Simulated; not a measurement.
MgCrO₄: gradients before and after relaxing the atoms

Start: a refined structure from the COD, taken as it stands.

Space group Cmcm (No. 63); a = 5.4970, b = 8.3680, c = 6.1470 Å.

| site | Wyckoff | site symmetry | x | y | z |
| --- | --- | --- | --- | --- | --- |
| Mg | 4a | 2/m.. | 0.0000 | 0.0000 | 0.0000 |
| Cr | 4c | m2m | 0.5000 | 0.8550 | 0.2500 |
| O5 | 8f | m.. | 0.5000 | 0.7400 | 0.0300 |
| O9 | 8g | ..m | 0.2600 | 0.9800 | 0.2500 |

One atom of each set is listed; the run and its k-mesh use a cell of 12 atoms with edges of 5.01, 5.01, 6.15 Å.

Computed with an electronic-structure code: DFT, PBE, plane waves and PAW, scalar-relativistic, 420 eV cutoff, Γ-centred 5×5×4 k-points, Fermi–Dirac smearing 0.02 eV.

The largest force at the start is 1.8 eV/Å. Relaxing the ions at fixed cell moves them by 0.078 Å at most (atom 6, O) and 0.063 Å rms. End positions:

Mg (0.0000, 0.0000, 0.0000)
Cr (0.5000, 0.8600, 0.2500)
O5 (0.5000, 0.7482, 0.0359)
O9 (0.2488, 0.9758, 0.2500)

| site | moved (Å) | first shell before | first shell after | V_zz before (10²¹ V/m²) | η before |
| --- | --- | --- | --- | --- | --- |
| Mg | 0.000 | 6 O at 2.02–2.11 Å | 6 O at 2.07–2.09 Å | -0.92 | 0.12 |
| Cr | 0.042 | 4 O at 1.66–1.68 Å | 4 O at 1.61–1.69 Å | -1.69 | 0.13 |
| O5 | 0.078 | 1 Cr at 1.66 Å, 1 Mg at 2.02 Å, angle 131° | 1 Cr at 1.61 Å, 1 Mg at 2.09 Å, angle 131° | 2.70 | 0.62 |
| O9 | 0.071 | 1 Cr at 1.68 Å, 2 Mg at 2.11 Å | 1 Cr at 1.69 Å, 2 Mg at 2.07 Å | 4.69 | 0.06 |

(1) How do the gradients change?

Answers

(1) 

```tsv
site	V_zz after	η after	change of V_zz
Mg	-0.57	0.84	–
Cr	0.95	0.61	–
O5	2.16	0.88	-0.54
O9	4.68	0.05	-0.01
```

The largest change of V_zz along a kept axis is on O5, from 2.70 to 2.16. The whole tensor moves most on Cr, by 1.50 along its most changed direction. In per cent, |V_zz| changes by -20 to 0 on O (all sites that start above 0.5, bar those whose gradient vanishes or changes sign or whose main axis turns by over 40°). Where |V_zz| stays above 0.1 and the axes keep their order, η moves most on O5, from 0.62 to 0.88. On Cr, Mg the largest principal value lies along another axis in the second run, so the two V_zz can't be compared directly.

After: At this cell the principal stresses reach 6 GPa in size with PBE, which can matter for small gradients.

Of two timed runs behind this (inputs of 12 atoms), the shorter needed 10 s of wall time and the longer 28 s, on one thread of Intel Xeon 6975P-C (Granite Rapids). Launch command: `dft run input.yaml --threads 1 --pin off --max-ram 2560MiB --backend cpu --events-out ev --progress --plain --runs-dir out`. The hosts were shared with other jobs. The program was a development build.
